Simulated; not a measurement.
## Varying the input for GaAs

The reference input for the program (plane-wave DFT with PAW):

```yaml
crystal:
  lattice:
    - [0.0, 2.8750910496, 2.8750910496]
    - [2.8750910496, 0.0, 2.8750910496]
    - [2.8750910496, 2.8750910496, 0.0]
  atoms:
    - { symbol: Ga, position: [0.0, 0.0, 0.0] }
    - { symbol: As, position: [0.25, 0.25, 0.25] }
basis:
  ecutwfc: 420
kpoints:
  mp_grid: { grid: [4, 4, 4] }
hamiltonian:
  xc: pbe
scf:
  occupations: { method: gaussian, width: 0.1 }
output:
  forces: true
  stress: true
  eigenvalues: true
```

Command:

```bash
dft run input.yaml --threads 1 --pin off --max-ram 1331MiB --backend cpu --events-out ev --progress --plain --runs-dir out
```

The run converges in 6 SCF iterations on 8 irreducible k-points: pressure 0.24 GPa.

The inputs are trials, many of them unsound on purpose. Their numbers show the effect of the settings and aren't properties of the material. Each trial's input is given as a difference from the reference's; energies are extrapolated to zero smearing where there is one, and pressure is positive in compression.

**Question.** Trial 1:

```diff
 crystal:
   atoms:
-    - { symbol: As, position: [0.25, 0.25, 0.25] }
+    - { symbol: As, position: [0.25, 0.25, 0.25], spin: 1.0 }
 hamiltonian:
+  dispersion: d3bj
 scf:
+  lower_state_search: "off"
+  max_iter: 75
 output:
+  populations: true
+magnetization:
+  spin_polarized: false
```

What does the program give?

**Answer.** The program refuses the input:

```text
Error: inconsistent input (magnetization.spin_polarized): false but per-atom `spin:`, `per_species`, `initial_magnetization`, `magnetic_field`, or `spin_locking` is set
```

Next try, with these keys changed back:

```diff
 crystal:
   atoms:
-    - { symbol: As, position: [0.25, 0.25, 0.25], spin: 1.0 }
+    - { symbol: As, position: [0.25, 0.25, 0.25] }
 scf:
-  lower_state_search: "off"
 output:
-  populations: true
-magnetization:
-  spin_polarized: false
```

The run converges in 6 SCF iterations on 8 irreducible k-points: pressure -2.02 GPa.

**Question.** Trial 2 (volume scaled):

```diff
 crystal:
   lattice:
-    - [0.0, 2.8750910496, 2.8750910496]
-    - [2.8750910496, 0.0, 2.8750910496]
-    - [2.8750910496, 2.8750910496, 0.0]
+    - [0.0, 2.5540198913, 2.5540198913]
+    - [2.5540198913, 0.0, 2.5540198913]
+    - [2.5540198913, 2.5540198913, 0.0]
 scf:
-  occupations: { method: gaussian, width: 0.1 }
+  occupations: { method: fixed }
```

What happens?

**Answer.** The run converges in 6 SCF iterations on 8 irreducible k-points: energy 789 meV per atom above the reference, pressure 49.13 GPa, gap on the sampled k-points 0.69 eV.

**Question.** Trial 3:

```diff
 basis:
-  ecutwfc: 420
+  ecutwfc: 200
 scf:
-  occupations: { method: gaussian, width: 0.1 }
+  occupations: { method: methfessel_paxton, width: 2.3 }
+  mixing: { algorithm: broyden }
+  max_iter: 89
```

How does this run end?

**Answer.** The run converges in 11 SCF iterations on 8 irreducible k-points: energy 6.48 eV per atom above the reference (the smearing is far too wide for the extrapolation to zero width), pressure 1.50 GPa (unreliable at so low a cutoff), no gap. It warns that the cutoff lies under the recommended one, 420 eV for these potentials.

**Question.** Trial 4:

```diff
 basis:
-  ecutwfc: 420
+  ecutwfc: 190
+  ecutrho_ratio: 4
 hamiltonian:
-  xc: pbe
+  xc: pbesol
 scf:
+  max_iter: 80
+  convergence: { dr2_threshold: "1e-4 eV" }
```

How does this run end?

**Answer.** The run converges in 6 SCF iterations on 8 irreducible k-points: pressure -2.43 GPa (unreliable at so low a cutoff), no gap. It warns that the cutoff lies under the recommended one, 420 eV for these potentials; that the SCF threshold is loose for the forces; that the SCF threshold is loose for the stress.

**Question.** Trial 5:

```diff
 basis:
-  ecutwfc: 420
+  ecutwfc: "14 Ha"
```

What happens?

**Answer.** The run converges in 6 SCF iterations on 8 irreducible k-points: energy 0.96 meV per atom above the reference, pressure 0.26 GPa. It warns that the cutoff lies under the recommended one, 420 eV for these potentials.

**Question.** Trial 6:

```diff
 hamiltonian:
+  dispersion: d3bj
+magnetization:
+  spin_polarized: true
+  initial_magnetization: 4.0
```

How does this run end?

**Answer.** The run converges in 16 SCF iterations on 8 irreducible k-points: pressure -2.02 GPa, cell moment 0.00 μB. It warns that the starting moments were lost.

**Question.** Trial 7:

```diff
-basis:
-  ecutwfc: 420
+basis: {}
 scf:
+  mixing: { beta: 0.14, ndim: 3 }
+  max_iter: 300
```

What does the program give?

**Answer.** The run converges in 7 SCF iterations on 8 irreducible k-points: the reference's energy to 0.01 meV per atom, pressure 0.24 GPa.

**Question.** Trial 8 (volume scaled):

```diff
 crystal:
   lattice:
-    - [0.0, 2.8750910496, 2.8750910496]
-    - [2.8750910496, 0.0, 2.8750910496]
-    - [2.8750910496, 2.8750910496, 0.0]
+    - [0.0, 2.7446776986, 2.7446776986]
+    - [2.7446776986, 0.0, 2.7446776986]
+    - [2.7446776986, 2.7446776986, 0.0]
 basis:
-  ecutwfc: 420
+  ecutwfc: "24 Ry"
```

What happens?

**Answer.** The run converges in 6 SCF iterations on 8 irreducible k-points: energy 123 meV per atom above the reference, pressure 11.84 GPa, gap on the sampled k-points 1.19 eV. It warns that the cutoff lies under the recommended one, 420 eV for these potentials.

**Question.** Trial 9:

```diff
 basis:
+  precision: f64
 scf:
-  occupations: { method: gaussian, width: 0.1 }
+  occupations: { method: fermi_dirac, width: "100 K" }
+  n_extra_bands: 8
```

How does this run end?

**Answer.** The run converges in 6 SCF iterations on 8 irreducible k-points: energy 0.12 meV per atom below the reference, pressure 0.01 GPa, gap on the sampled k-points 0.13 eV.

**Question.** Trial 10:

```diff
-basis:
-  ecutwfc: 420
+basis: {}
 hamiltonian:
-  xc: pbe
+  xc: r2scan
 scf:
-  occupations: { method: gaussian, width: 0.1 }
+  occupations: { method: fixed }
+accuracy: high
```

What does the program give?

**Answer.** The run converges in 8 SCF iterations on 8 irreducible k-points: at 500 eV, the cutoff that these potentials take when none is typed, pressure -2.69 GPa, gap on the sampled k-points 0.61 eV.

Wall-clock times with 2 atoms in the input, where recorded: PBEsol single point, 1.2 s; PBE single point (7 runs), 1.2 to 4.2 s each; PBE+D3(BJ) single point (2 runs), 4.1 to 5.2 s each; r2SCAN single point, 8.5 s. They ran on one thread (processor not recorded). Each time covers all that its run computed. The program was a development build.
